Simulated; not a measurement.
# Property card for HfSiSe

Theory: DFT PBEsol, scalar-relativistic, plane waves, PAW.

Plane waves to 420 eV, a k mesh through Γ of 10×10×4 on the computed 6-atom cell and Gaussian smearing (0.10 eV); no spin polarisation.

The structure is relaxed at this level of theory with its symmetry kept. Whether it is the stable form of this composition wasn't checked.

```
CELL_PARAMETERS angstrom
3.57273 0.00000 0.00000
0.00000 3.57273 0.00000
0.00000 0.00000 8.27397
ATOMIC_POSITIONS crystal
Hf 0.00000 0.50000 0.25522
Hf 0.50000 0.00000 0.74478
Si 0.00000 0.00000 0.00000
Si 0.50000 0.50000 0.00000
Se 0.00000 0.50000 0.62088
Se 0.50000 0.00000 0.37912
```

| Quantity | Value |
| --- | --- |
| Space group | P4/nmm (No. 129) |
| Volume per atom | 17.60 Å³ |
| Formation energy from the elements' standard states (uncorrected) | -1.083 eV/atom |
| Kohn–Sham band gap | none (metal) |
| Density of states at the Fermi level | 0.38 states/eV per cell |
| Löwdin character within 0.5 eV of the Fermi level | Hf 5d 59 %, Si 3p 17 %, Se 4p 12 %, unprojected 6 % |
| Bader charges (e) | Hf (2 in the cell) 1.58, Si (2 in the cell) -0.58, Se (2 in the cell) -1.00 |

Spin-orbit coupling is left out, which matters for the bands of heavy elements.

Time and hardware: 9 of the runs behind this (inputs of 2 to 6 atoms) needed 0.85 s to 4.1 min of wall time each (median 1.9 min), on 1 to 2 threads of Arm Neoverse V1 (where recorded). Some hosts were shared with other jobs. The program was a development build.
